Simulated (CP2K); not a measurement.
Runs of CP2K 2026.2 on NiI2. The structure is trigonal, space group R-3m (No. 166). The conventional cell has a = 3.892 Å, b = 3.892 Å, c = 19.634 Å, α = 90.00°, β = 90.00°, γ = 120.00°. I (site symmetry 3m) has 3 Ni at 2.78 Å as nearest neighbours. Ni (site symmetry -3m) has 6 I at 2.78 Å as nearest neighbours. 

```tsv
level	potentials or basis	smearing	EPS_DEFAULT	NGRIDS	points a segment of the path (NPOINTS)	bands added on the path	CUTOFF of the grids	pressure (GPa)	moment (μB)	largest force (eV/Å)
r2SCAN	POTENTIAL_UZH I GTH-SCAN-q7, Ni GTH-SCAN-q18; TZVP-MOLOPT-SCAN-GTH, TZVP-MOLOPT-SR-GTH basis	fermi-dirac 0.05 eV	1.0E-9	4	6	6	850 Ry	(b)	2.00	(a)
PBEsol	POTENTIAL_UZH I GTH-PBE-q7; GTH_POTENTIALS Ni GTH-PBE-q18; TZVP-MOLOPT-PBE-GTH, TZVP-MOLOPT-SR-GTH basis	fermi-dirac 0.1 eV	1.0E-9	5	6	6	600 Ry	-2.2	1.87	0.90
LDA	GTH_POTENTIALS I GTH-PADE-q7, Ni GTH-PADE-q18; TZVP-MOLOPT-PBE-GTH, TZVP-MOLOPT-SR-GTH basis	fermi-dirac 0.01 eV	1.0E-10	5	6	4	600 Ry	-4.4	1.93	1.11
LDA	GTH_POTENTIALS I GTH-PADE-q7, Ni GTH-PADE-q18; TZVP-MOLOPT-PBE-GTH, TZVP-MOLOPT-SR-GTH basis	fermi-dirac 0.1 eV	1.0E-9	4	8	2	600 Ry	-4.6	1.78	(c)
PBEsol	POTENTIAL_UZH I GTH-PBE-q7; GTH_POTENTIALS Ni GTH-PBE-q18; TZVP-MOLOPT-PBE-GTH, TZVP-MOLOPT-SR-GTH basis	fermi-dirac 0.05 eV	1.0E-10	4	6	6	600 Ry	-2.1	1.95	0.91
```

Alike in all rows: task band structure; spin collinear, ferromagnetic start; cell as given; k mesh 8 × 8 × 8.

Q: Fill in the values left out.

A: (a) 0.69; (b) 0.5; (c) 1.10.

Caveats: the basis of atomic orbitals isn't converged, which shifts pressures, moduli and gaps; the potentials were made for another functional, which shifts forces and pressure (some runs); forces of over 1 eV/Å show positions far from the minimum, so gaps and moduli don't describe the material at rest (some runs).

Runs at the PBE level aren't shown here.

Wall times with 3 atoms in the input: LDA band structure (2 runs), 2.8 to 4.8 min each; PBEsol band structure (2 runs), 1.7 to 8.6 min each; r2SCAN band structure, 18 min. They ran on one thread of Intel Xeon 6975P-C (Granite Rapids) or Intel Xeon Platinum 8259CL (Skylake/Cascade Lake). Launch command: `OMP_NUM_THREADS=1 cp2k.psmp -i nii2_bands.inp -o nii2_bands.out`. This isn't a like-for-like benchmark. The hosts were shared with other jobs, which can slow a run.
